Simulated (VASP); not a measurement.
Runs of VASP 6.6.1 on SrMg2. It takes space group P6_3/mmc (No. 194, hexagonal). Conventional cell: a = 3.716 Å, b = 3.716 Å, c = 16.865 Å, α = 90.00°, β = 90.00°, γ = 120.00°. Sr (site symmetry -6m2) has 6 Mg at 3.67 Å and 6 Sr at 3.72 Å as nearest neighbours. Around Mg (site symmetry 3m) lie 9 Mg at 3.28 to 3.72 Å and 3 Sr at 3.67 Å. The cell comes from a database or a generator and needn't be the stable form of this composition.

```csv
task,potentials or basis,cell,cutoff (eV),smearing,gap on the mesh (eV),pressure (GPa),relaxed volume (Å³/atom),largest force (eV/Å)
relaxation of cell and atoms,"VASP PAW PBE potentials, release 64 (Sr_sv, Mg_pv)",relaxed,600,fermi-dirac 0.05 eV,none,0.0,32.88,0.01
band structure,"VASP PAW PBE potentials, release 64 (Sr_sv, Mg_pv)",as given,520,fermi-dirac 0.05 eV,-,-0.3,-,(a)
relaxation of cell and atoms,"VASP PAW PBE potentials, release 64 (Sr_sv, Mg)",relaxed,580,fermi-dirac 0.05 eV,none,0.0,33.32,0.01
single point,"VASP PAW PBE potentials, release 64 (Sr_sv, Mg)",as given,520,gaussian 0.015 eV,none,-0.3,-,0.06
```

Alike in all rows: level PBE; no spin polarisation; k mesh 8 × 8 × 2.

Fill in the values left out.

(a) 0.05.

A k mesh can miss the band edges, and the runs leave out spin-orbit coupling on Sr.

A gap of «none» marks a metal or a gap under the smearing width.

The runs don't all hold the same shells in valence.

Wall-clock times with 6 atoms in the input: PBE single point, 2 min; PBE cell relaxation (2 runs), 5.3 to 14 min each; PBE band structure, 31 min. They ran on one MPI rank of Intel Xeon Platinum 8488C (Sapphire Rapids). Launch command: `mpirun -np 1 vasp_std > vasp.out`. The times give a sense of scale, and aren't a controlled comparison. The hosts were shared with other jobs.
